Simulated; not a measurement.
# ScCuO2: the band gap up the ladder of functionals

An exercise on one series of results from a longer session: the logs are not shown, and one member is left open.

Code: an electronic-structure code. PAW datasets, plane waves. No spin polarisation and no zero-point or thermal motion.

## The cell

The cell was relaxed beforehand with r2SCAN.

The symmetry is P6_3/mmc (No. 194, hexagonal); a = 3.216 Å, c = 11.351 Å in the conventional setting, 12.71 Å³ an atom. Near Sc stand 6 O at 2.12 Å; near Cu stand 2 O at 1.82 Å; near O stand 1 Cu at 1.82 Å and 3 Sc at 2.12 Å.

As a file:

```xyz
8
Lattice="3.2163 0.0000 0.0000 -1.6082 2.7854 0.0000 0.0000 0.0000 11.3506" Properties=species:S:1:pos:R:3 pbc="T T T"
Sc    0.0000    0.0000    5.6753
Sc    0.0000    0.0000    0.0000
Cu    0.0000    1.8570    2.8376
Cu    1.6082    0.9285    8.5129
O     0.0000    1.8570    1.0163
O     1.6082    0.9285    6.6916
O     0.0000    1.8570    4.6589
O     1.6082    0.9285   10.3342
```

The first run:

The input, input.yaml:

```yaml
crystal:
  lattice:
    - [3.2163356629, 0.0, 0.0]
    - [-1.6081678314, 2.7854283912, 0.0]
    - [0.0, 0.0, 11.3505863272]
  atoms:
    - { symbol: Sc, position: [0.0, 0.0, 0.5] }
    - { symbol: Sc, position: [0.0, 0.0, 0.0] }
    - { symbol: Cu, position: [0.3333333333, 0.6666666667, 0.25] }
    - { symbol: Cu, position: [0.6666666667, 0.3333333333, 0.75] }
    - { symbol: O, position: [0.3333333333, 0.6666666667, 0.0895414126] }
    - { symbol: O, position: [0.6666666667, 0.3333333333, 0.5895414126] }
    - { symbol: O, position: [0.3333333333, 0.6666666667, 0.4104585874] }
    - { symbol: O, position: [0.6666666667, 0.3333333333, 0.9104585874] }
kpoints:
  mp_grid: { grid: [12, 12, 2] }
  band_path:
    path:
      - [[0.0, 0.0, 0.0], [0.5, 7.317152551958e-18, 0.0], [0.3333333333333, 0.3333333333333, 0.0], [0.0, 0.0, 0.0], [0.0, 0.0, 0.5], [0.5, 7.317152551958e-18, 0.5], [0.3333333333333, 0.3333333333333, 0.5], [0.0, 0.0, 0.5]]
      - [[0.5, 7.317152551958e-18, 0.5], [0.5, 7.317152551958e-18, 0.0]]
      - [[0.3333333333333, 0.3333333333333, 0.5], [0.3333333333333, 0.3333333333333, 0.0]]
    npoints: 10
hamiltonian:
  xc: pbe
scf:
  occupations: { method: fermi_dirac, width: 0.02 }
  n_extra_bands: 6
output:
  forces: true
  stress: true
  eigenvalues: true
```

Command:

```console
> dft run input.yaml --threads 2 --pin off --max-ram 18432MiB --backend cpu --events-out ev --progress --plain --runs-dir out
```

Among the steps run: PBE bands along the symmetry lines; r2SCAN at the same geometry; HSE06; Single point with PBE0.

One of the session's tables, all rows but one given; the rest of the session is left out.

| level | gap (eV) |
| --- | --- |
| PBE | 2.35 |
| r2SCAN | ? |
| HSE06 | 3.67 |
| PBE0 | 4.40 |

Estimate the missing values for r2SCAN.

The run gave: gap (eV): 2.57. In the column «gap (eV)» it lies between PBE (2.35) and HSE06 (3.67).

Meshes: PBE 12×12×2, r2SCAN 12×12×2, HSE06 6×6×2, PBE0 6×6×2

PBE reaches 64 % of the HSE06 value, and r2SCAN 70 %. PBE0 lies 0.73 eV above HSE06, which differs from it by screening the long-range exchange. The levels disagree on whether the gap is direct.

Limits of these values: Warnings in the runs' records: stress scf threshold loose, stress exchange threshold loose.

Wall time of the runs with 8 atoms in the input: PBE band structure, 7.3 s on 2 threads; r2SCAN single point, 10 s on 2 threads; PBE0 single point, 93 s on one NVIDIA H100 GPU, with 2 threads; HSE06 single point, 1.9 min on one NVIDIA H100 GPU, with 2 threads. They ran on 2 threads of AMD EPYC 7R13 (Zen 3), plus one NVIDIA H100 GPU for 2 of the runs. This isn't a like-for-like benchmark. The hosts were shared, so the times are rough. The program was a development build.
